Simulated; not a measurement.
A (100) slab of InSb (F-43m (No. 216)), 7 planes, outer planes In (top) and In (bottom), with 7 atoms (In4Sb3) in a surface cell of A = 21.485 Å², as cut from the bulk:

```xyz
7
Lattice="4.6352 0.0000 0.0000 0.0000 4.6352 0.0000 0.0000 0.0000 24.8327" Properties=species:S:1:pos:R:3 pbc="T T T"
In    2.3176    2.3176    7.5000
Sb    2.3176    0.0000    9.1388
In    0.0000    0.0000   10.7776
Sb    0.0000    2.3176   12.4164
In    2.3176    2.3176   14.0552
Sb    2.3176    0.0000   15.6939
In    0.0000    0.0000   17.3327
```

The calculation used an electronic-structure code, DFT r2SCAN, scalar-relativistic, plane waves, PAW. Plane waves to 500 eV, a k mesh through Γ of 8×8×1 on the computed 7-atom cell and Gaussian smearing (0.10 eV); no spin polarisation. The cell repeats along c with a dipole correction in the vacuum.

The relaxed slab holds 3 formula units of InSb and 1 further In. Against those formula units in the bulk and the further In in its standard state it lies 2.477 eV higher. The formation energy of InSb from the standard states is -0.497 eV a formula unit (uncorrected, no zero-point or thermal terms).

Q: Over what range can the chemical potential of In vary, and what is the surface energy at both ends?

A: In contact with the bulk, μ(In) + μ(Sb) is fixed. With Δμ counted from the standard states, Δμ(In) ≤ 0 keeps elemental In from forming, and Δμ(Sb) ≤ 0 requires Δμ(In) ≥ ΔH = -0.497 eV. Other compounds of In and Sb can narrow this range. Then γ, the mean of both faces, = [2.477 eV − 1.00·Δμ(In)]/(2A). At the In-rich end (Δμ = 0): 2.477/(2 × 21.485) × 16.02 = 0.92 J/m². At the In-poor end: (2.477 + 0.497)/(2 × 21.485) × 16.02 = 1.11 J/m².

Q: How does its energy depend on growth conditions?

A: It carries an excess of In, so its energy falls by 0.37 J/m² for each eV that μ(In) rises: In-rich conditions lower it; whether it appears depends on the other terminations.

Run times: 6 of the runs behind this took 21 s to 8 min of wall time each (median 59 s), on one thread of Intel Xeon 6975P-C (Granite Rapids), where recorded. Among them: r2SCAN cell relaxation (2 atoms), 21 s; r2SCAN single point (2 runs, 2 to 7 atoms), 25 to 85 s each; r2SCAN relaxation (7 atoms), 8 min. Launch command of the longest: `dft run input.yaml --threads 1 --pin off --max-ram 2560MiB --backend cpu --events-out ev --progress --plain --runs-dir out`. The times give a sense of scale, and aren't a controlled comparison. Some hosts were shared, and the program was a development build.
